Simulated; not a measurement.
Level of theory: DFT PBE, scalar-relativistic, plane waves, PAW.

Structure of Sn$_{4}$Au:

```yaml
crystal:
  lattice:
    - [3.31825, -6.02106, 0.00000]
    - [3.31825, 6.02106, 0.00000]
    - [0.00000, 0.00000, 6.60358]
  atoms:
    - { symbol: Sn, position: [0.46533, 0.20532, 0.83365] }
    - { symbol: Sn, position: [0.53467, 0.79468, 0.83365] }
    - { symbol: Sn, position: [0.96533, 0.70532, 0.66635] }
    - { symbol: Sn, position: [0.79468, 0.53467, 0.16635] }
    - { symbol: Sn, position: [0.70532, 0.96533, 0.33365] }
    - { symbol: Sn, position: [0.20532, 0.46533, 0.16635] }
    - { symbol: Sn, position: [0.29468, 0.03467, 0.33365] }
    - { symbol: Sn, position: [0.03467, 0.29468, 0.66635] }
    - { symbol: Au, position: [0.00000, 0.00000, 0.00000] }
    - { symbol: Au, position: [0.50000, 0.50000, 0.50000] }
```

Settings: cutoff 420 eV, Γ-centred mesh 6×6×6 on the computed 10-atom cell, Gaussian smearing of 0.10 eV; no spin polarisation.

Levels along Γ–Y–C0 | Σ0–Γ–Z–A0 | E0–T–Y | Γ–S–R–Z–T, in eV from the Fermi level, sorted by energy at each point. Points in fractions of the primitive reciprocal vectors: Γ (0.000 0.000 0.000), Y (-0.500 0.500 0.000), C0 (-0.326 0.674 0.000), Σ0 (0.326 0.326 0.000), Z (0.000 0.000 0.500), A0 (0.326 0.326 0.500), E0 (-0.326 0.674 0.500), T (-0.500 0.500 0.500), S (0.000 0.500 0.000), R (0.000 0.500 0.500).
| point | k (1/Å, with 2π) | band 73 | band 74 | band 75 | band 76 | band 77 | band 78 | band 79 |
| --- | --- | --- | --- | --- | --- | --- | --- | --- |
| Γ | 0.000 | -1.29 | -0.96 | -0.94 | -0.85 | -0.31 | -0.10 | 0.35 |
| - | 0.074 | -1.35 | -1.00 | -0.86 | -0.82 | -0.15 | -0.03 | 0.46 |
| - | 0.149 | -1.26 | -1.07 | -0.88 | -0.52 | 0.16 | 0.21 | 0.74 |
| - | 0.224 | -1.11 | -0.87 | -0.81 | -0.14 | 0.41 | 0.66 | 0.71 |
| - | 0.298 | -1.10 | -0.82 | -0.26 | -0.07 | 0.40 | 0.69 | 1.14 |
| - | 0.373 | -0.96 | -0.75 | -0.66 | 0.34 | 0.81 | 0.91 | 0.94 |
| - | 0.447 | -1.22 | -0.69 | -0.69 | 0.56 | 0.92 | 1.13 | 1.22 |
| Y | 0.522 | -1.58 | -0.66 | -0.50 | 0.43 | 1.00 | 1.20 | 1.30 |
| - | 0.569 | -1.46 | -0.68 | -0.49 | 0.49 | 0.88 | 1.00 | 1.42 |
| - | 0.616 | -1.20 | -0.74 | -0.46 | 0.52 | 0.65 | 0.99 | 1.27 |
| - | 0.663 | -0.87 | -0.82 | -0.42 | 0.17 | 0.89 | 0.98 | 1.08 |
| - | 0.710 | -0.91 | -0.52 | -0.38 | -0.16 | 0.89 | 0.95 | 1.19 |
| - | 0.757 | -0.76 | -0.56 | -0.24 | -0.14 | 0.71 | 0.90 | 1.53 |
| - | 0.804 | -0.75 | -0.45 | -0.17 | 0.25 | 0.62 | 0.79 | 1.44 |
| C0 | 0.851 | -0.60 | -0.19 | -0.08 | 0.55 | 0.57 | 0.74 | 1.19 |
| Σ0 | 0.851 | -0.60 | -0.19 | -0.08 | 0.55 | 0.57 | 0.74 | 1.19 |
| - | 0.940 | -0.68 | -0.34 | 0.01 | 0.23 | 0.95 | 1.10 | 1.12 |
| - | 1.028 | -0.94 | -0.79 | -0.30 | 0.26 | 0.79 | 1.22 | 1.91 |
| - | 1.116 | -1.19 | -0.87 | -0.20 | 0.15 | 0.80 | 1.09 | 1.96 |
| - | 1.204 | -1.41 | -1.31 | -0.10 | 0.27 | 0.47 | 0.70 | 1.89 |
| - | 1.292 | -1.83 | -1.19 | -0.47 | -0.09 | 0.01 | 0.47 | 1.16 |
| - | 1.380 | -1.58 | -0.81 | -0.79 | -0.60 | -0.55 | 0.38 | 0.46 |
| Γ | 1.468 | -1.29 | -0.96 | -0.94 | -0.85 | -0.31 | -0.10 | 0.35 |
| - | 1.536 | -1.23 | -1.17 | -0.76 | -0.65 | -0.25 | 0.14 | 0.46 |
| - | 1.605 | -1.57 | -0.94 | -0.33 | -0.23 | -0.07 | 0.60 | 0.73 |
| - | 1.672 | -1.99 | -0.49 | 0.11 | 0.25 | 0.28 | 1.10 | 1.11 |
| - | 1.740 | -2.39 | 0.04 | 0.29 | 0.68 | 0.83 | 1.51 | 1.63 |
| - | 1.808 | -2.38 | -0.10 | 0.63 | 1.19 | 1.43 | 1.90 | 1.94 |
| - | 1.876 | -1.94 | -0.73 | 1.25 | 1.76 | 2.05 | 2.24 | 2.35 |
| Z | 1.944 | -1.37 | -1.37 | 1.90 | 1.90 | 2.37 | 2.37 | 2.45 |
| - | 2.032 | -1.33 | -1.33 | 1.86 | 1.86 | 2.06 | 2.06 | 2.34 |
| - | 2.121 | -1.23 | -1.23 | 1.45 | 1.45 | 1.66 | 1.66 | 2.12 |
| - | 2.209 | -1.02 | -1.02 | 0.81 | 0.81 | 1.24 | 1.24 | 1.93 |
| - | 2.297 | -0.68 | -0.68 | 0.13 | 0.13 | 0.81 | 0.81 | 1.65 |
| - | 2.385 | -0.55 | -0.55 | -0.12 | -0.12 | 0.43 | 0.43 | 1.54 |
| - | 2.473 | -0.39 | -0.39 | -0.03 | -0.03 | 0.43 | 0.43 | 1.63 |
| A0 | 2.561 | -0.48 | -0.48 | -0.10 | -0.10 | 0.74 | 0.74 | 1.39 |
| E0 | 2.561 | -0.48 | -0.48 | -0.10 | -0.10 | 0.74 | 0.74 | 1.39 |
| - | 2.608 | -0.59 | -0.59 | -0.06 | -0.06 | 0.82 | 0.82 | 1.20 |
| - | 2.656 | -0.62 | -0.62 | 0.00 | 0.00 | 0.84 | 0.84 | 1.01 |
| - | 2.703 | -0.60 | -0.60 | 0.07 | 0.07 | 0.80 | 0.80 | 0.89 |
| - | 2.750 | -0.58 | -0.58 | 0.11 | 0.11 | 0.74 | 0.74 | 0.85 |
| - | 2.797 | -0.57 | -0.57 | 0.11 | 0.11 | 0.70 | 0.70 | 0.84 |
| - | 2.844 | -0.56 | -0.56 | 0.10 | 0.10 | 0.66 | 0.66 | 0.89 |
| T | 2.891 | -0.56 | -0.56 | 0.09 | 0.09 | 0.65 | 0.65 | 0.93 |
| - | 2.959 | -0.92 | -0.14 | -0.11 | 0.08 | 0.55 | 0.66 | 0.86 |
| - | 3.027 | -1.07 | -0.41 | -0.09 | -0.06 | 0.61 | 0.79 | 0.85 |
| - | 3.095 | -0.71 | -0.71 | -0.43 | -0.20 | 0.55 | 0.84 | 1.03 |
| - | 3.163 | -0.95 | -0.83 | -0.34 | -0.23 | 0.50 | 0.99 | 1.05 |
| - | 3.231 | -1.21 | -0.82 | -0.42 | 0.26 | 0.46 | 1.03 | 1.20 |
| - | 3.299 | -1.48 | -0.71 | -0.48 | 0.44 | 0.77 | 1.01 | 1.39 |
| Y | 3.367 | -1.58 | -0.66 | -0.50 | 0.43 | 1.00 | 1.20 | 1.30 |
| Γ | 3.367 | -1.29 | -0.96 | -0.94 | -0.85 | -0.31 | -0.10 | 0.35 |
| - | 3.444 | -1.51 | -0.86 | -0.70 | -0.67 | -0.62 | 0.33 | 0.40 |
| - | 3.521 | -1.75 | -0.85 | -0.69 | -0.29 | -0.24 | 0.52 | 0.92 |
| - | 3.598 | -1.76 | -0.81 | -0.49 | 0.08 | 0.29 | 0.70 | 1.28 |
| - | 3.676 | -1.35 | -0.59 | -0.44 | 0.25 | 0.74 | 0.85 | 1.19 |
| - | 3.753 | -1.02 | -0.54 | -0.46 | 0.20 | 0.96 | 1.12 | 1.65 |
| - | 3.830 | -1.36 | -0.81 | 0.01 | 0.42 | 1.10 | 1.44 | 1.60 |
| S | 3.907 | -1.28 | -1.28 | 0.61 | 0.61 | 1.01 | 1.01 | 1.97 |
| - | 3.975 | -1.26 | -1.26 | 0.57 | 0.57 | 0.98 | 0.98 | 1.82 |
| - | 4.043 | -1.18 | -1.18 | 0.44 | 0.44 | 0.94 | 0.94 | 1.59 |
| - | 4.111 | -1.02 | -1.02 | 0.26 | 0.26 | 0.87 | 0.87 | 1.42 |
| - | 4.179 | -0.82 | -0.82 | 0.14 | 0.14 | 0.71 | 0.71 | 1.29 |
| - | 4.247 | -0.70 | -0.70 | 0.16 | 0.16 | 0.47 | 0.47 | 1.09 |
| - | 4.315 | -0.67 | -0.67 | 0.05 | 0.05 | 0.43 | 0.43 | 0.90 |
| R | 4.383 | -0.62 | -0.62 | -0.16 | -0.16 | 0.53 | 0.53 | 0.81 |
| - | 4.460 | -0.78 | -0.52 | -0.22 | -0.11 | 0.28 | 0.70 | 0.90 |
| - | 4.537 | -0.74 | -0.56 | -0.38 | 0.23 | 0.58 | 0.72 | 1.15 |
| - | 4.615 | -1.01 | -0.82 | 0.22 | 0.69 | 0.95 | 0.96 | 1.50 |
| - | 4.692 | -1.17 | -1.08 | 0.85 | 1.16 | 1.33 | 1.37 | 1.86 |
| - | 4.769 | -1.28 | -1.25 | 1.46 | 1.57 | 1.65 | 1.79 | 2.16 |
| - | 4.846 | -1.35 | -1.34 | 1.82 | 1.83 | 2.05 | 2.16 | 2.36 |
| Z | 4.923 | -1.37 | -1.37 | 1.90 | 1.90 | 2.37 | 2.37 | 2.45 |
| - | 4.998 | -1.35 | -1.35 | 1.69 | 1.69 | 2.19 | 2.19 | 2.32 |
| - | 5.073 | -1.28 | -1.28 | 1.23 | 1.23 | 1.88 | 1.88 | 2.13 |
| - | 5.147 | -1.17 | -1.17 | 0.69 | 0.69 | 1.52 | 1.52 | 1.93 |
| - | 5.222 | -1.02 | -1.02 | 0.16 | 0.16 | 1.17 | 1.17 | 1.73 |
| - | 5.296 | -0.83 | -0.83 | -0.34 | -0.34 | 0.87 | 0.87 | 1.48 |
| - | 5.371 | -0.61 | -0.61 | -0.32 | -0.32 | 0.67 | 0.67 | 1.18 |
| T | 5.445 | -0.56 | -0.56 | 0.09 | 0.09 | 0.65 | 0.65 | 0.93 |

Spin-orbit coupling is left out, which matters for the bands of heavy elements.

Cost: 1 run of about 7 core-minutes, on Intel Xeon Platinum 8259CL (Skylake/Cascade Lake) (shared hosts).